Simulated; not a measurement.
## Equilibrium volume of Na by functional

```cif
data_structure
_symmetry_space_group_name_H-M 'P6_3/mmc'
_symmetry_Int_Tables_number 194
_cell_length_a 3.7670
_cell_length_b 3.7670
_cell_length_c 6.1540
_cell_angle_alpha 90.000
_cell_angle_beta 90.000
_cell_angle_gamma 120.000
_cell_volume 75.63
loop_
_atom_site_label
_atom_site_type_symbol
_atom_site_symmetry_multiplicity
_atom_site_Wyckoff_symbol
_atom_site_fract_x
_atom_site_fract_y
_atom_site_fract_z
_atom_site_occupancy
Na1 Na 2 c 0.33333 0.66667 0.25000 1
```

The runs use the primitive cell with vectors (3.767, 0.000, 0.000), (-1.884, 3.262, 0.000), (0.000, 0.000, 6.154) Å, to which the k mesh refers.

Symmetry: P6_3/mmc, No. 194, hexagonal system. The conventional cell has a = 3.767 Å, b = 3.767 Å, c = 6.154 Å, α = 90.00°, β = 90.00°, γ = 120.00°. Na (site symmetry -6m2) has 12 Na at 3.77 Å as nearest neighbours.

The structure is an experimental refinement, used without relaxation.

All-electron LAPW, scalar-relativistic.

Settings: a Γ-centred 11×11×6 k mesh, Fermi–Dirac smearing of 0.05 eV, basis error target 0.5 meV/atom, no spin polarisation.

With PBE, a Birch–Murnaghan fit over five volumes gives V0 = 37.16 Å³/atom, B0 = 7.7 GPa and B0′ = 3.67. At the listed cell (37.81 Å³/atom) the functionals give these pressures:

| functional | P (GPa) |
| --- | --- |
| PBE | -0.13 |
| LDA | -0.89 |
| PBEsol | -0.27 |
| r²SCAN | -0.01 |

(1) Taking the stiffness at this cell, B = B0 + B0′P = 7.2 GPa, to hold for all functionals, estimate each one's zero-pressure volume for this shape.

(2) A second r²SCAN run at V/V(cell) = 0.96 gives 0.32 GPa. Use both r²SCAN points to improve its estimate.

## Answers

(1) Murnaghan's form from the cell, V0 = V (1 − B0′P/B)^(−1/B0′), gives PBEsol 36.51, r²SCAN 37.75 Å³/atom, against 37.16 for PBE; in length, PBEsol -0.6 %, r²SCAN +0.5 % from PBE. Each functional's own stiffness differs, by 20 to 30 % at times, and the shifts of volume are uncertain by as much. LDA lies too far from zero pressure for this estimate.

(2) The mean modulus over that step is −ΔP/Δln V = 8 GPa. A Murnaghan curve with the same B0′ through both points has B0 = 8 GPa and V0 = 37.75 Å³/atom, which confirms the first estimate of 37.75.

Cost: 9 timed runs behind this (inputs of 2 atoms) took 4.1 to 7.9 s of wall time each (median 6 s), on one thread of Intel Xeon Platinum 8488C (Sapphire Rapids), where recorded. Launch command: `dft run input.yaml --threads 1 --pin off --max-ram 2048MiB --backend cpu --events-out ev --progress --plain --runs-dir out`. Some hosts were shared with other jobs. The program was a development build.
